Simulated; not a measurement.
**Convergence test, TaO$_{2}$**

Computed with DFT r2SCAN, scalar-relativistic, plane waves, PAW.

```
Ta O
1.0
     5.00715    0.00000    0.00000
     0.00000    5.00715    0.00000
     0.00000    0.00000    2.87610
Ta O
2 4
Direct
  0.00000 0.00000 0.50000
  0.50000 0.50000 0.00000
  0.71472 0.28528 0.50000
  0.28528 0.71472 0.50000
  0.21472 0.21472 0.00000
  0.78528 0.78528 0.00000
```

The plane-wave cutoff is 500 eV, the occupation rule is Gaussian smearing, 0.1 eV and the spin treatment is unpolarised.

The atoms stay fixed while the half-step-shifted k-point mesh is varied. ΔE is the energy extrapolated to zero smearing, less that of the reference run (8×8×12 Γ-centred mesh, Gaussian smearing 0.1 eV). The cell isn't necessarily relaxed at this level. Spin–orbit coupling is left out. Pressure is positive in compression.

| shifted mesh | ΔE (meV/atom) | P (GPa) | largest change of a force component (eV/Å) | irreducible points |
| --- | --- | --- | --- | --- |
| 4×4×6 | 3.38 | -7.43 | 0.278 | 9 |
| 4×4×8 | 6.61 | -6.55 | 0.007 | 12 |
| 6×6×10 | ? | ? | ? | ? |

(1) Fill in the withheld rows.

## Answers

(1) The withheld rows:

```
shifted mesh  ΔE (meV/atom) P (GPa) largest change of a force component (eV/Å) irreducible points
      6×6×10          -1.64    -6.98                                       0.061                  30
```

Cost: 3 runs of about 0.56 core-minutes in all, on Intel Xeon Processor @ 2.50GHz (Skylake/Cascade Lake) (shared hosts).